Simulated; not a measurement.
**CaZn2P2, one cell by several methods**

```
Ca Zn P
1.0
     4.01543    0.00000    0.00000
    -2.00772    3.47747    0.00000
     0.00000    0.00000    6.81288
Ca Zn P
1 2 2
Direct
  0.00000 0.00000 0.00000
  0.33333 0.66667 0.63328
  0.66667 0.33333 0.36672
  0.66667 0.33333 0.73625
  0.33333 0.66667 0.26375
```

Atoms are numbered in the order listed.

Conventional cell: a = 4.015 Å, b = 4.015 Å, c = 6.813 Å, α = 90.00°, β = 90.00°, γ = 120.00°. Ca (atom 1) has 6 P at 2.93 Å as nearest neighbours. Around Zn (atom 2) lie 4 P at 2.42 to 2.52 Å. P (atom 4) has 4 Zn at 2.42 to 2.52 Å as nearest neighbours.

Structure from Materials Project entry mp-9569 (possibly hypothetical), not relaxed further.

Levels of theory: DFT, PBEsol, PAW with the program's default frozen-core files, scalar-relativistic; DFT, PBEsol, all-electron PAW with datasets made for the crystal, scalar-relativistic; DFT, PBEsol, all-electron LAPW, scalar-relativistic.

For PAW: a Γ-centred 7×7×4 k mesh, Fermi–Dirac smearing of 0.01 eV, cutoff 420 eV, no spin polarisation; the PAW files were made with PBE, and the program remakes their frozen cores for this functional. The crystal-made all-electron datasets (AE datasets) take a cutoff of 240 eV at this cell. LAPW targets a basis error of 0.5 meV/atom. The runs share mesh, smearing and spin set-up. Plane-wave (PAW) pressures include the program's estimate of the Pulay term.

Stress and pressure are positive in compression.

Levels count from the top of the valence band.

| quantity | PAW | AE datasets | LAPW |
| --- | --- | --- | --- |
| pressure (GPa) | -1.93 | -1.95 | -1.95 |
| stress xx (GPa) | -1.91 | -1.92 | -1.92 |
| stress zz (GPa) | -1.99 | -2.00 | -2.00 |
| force on P4, z (eV/Å) | 0.040 | 0.041 | 0.041 |
| band gap (eV) | 0.744 | 0.746 | 0.746 |
| highest filled level at M (eV) | -1.511 | -1.510 | -1.510 |
| lowest empty level at M (eV) | 0.744 | 0.746 | 0.746 |
| highest filled level at L (eV) | -1.206 | -1.205 | -1.205 |
| lowest empty level at L (eV) | 1.067 | 1.068 | 1.068 |
| highest filled level at H (eV) | -1.928 | -1.927 | -1.927 |
| lowest empty level at H (eV) | 2.018 | 2.019 | 2.019 |
| field gradient Vzz at Zn2 (10²¹ V/m²) | 1.46 | 1.45 | – |
| field gradient Vzz at P4 (10²¹ V/m²) | -0.55 | -0.56 | – |

Cost: 3 timed runs behind this (inputs of 5 atoms) took 18 to 42 s of wall time each, on 2 threads (processor not recorded). Launch command: `dft run input.yaml --threads 2 --pin off --max-ram 6144MiB --backend cpu --events-out ev --progress --plain --runs-dir out`. The program was a development build.
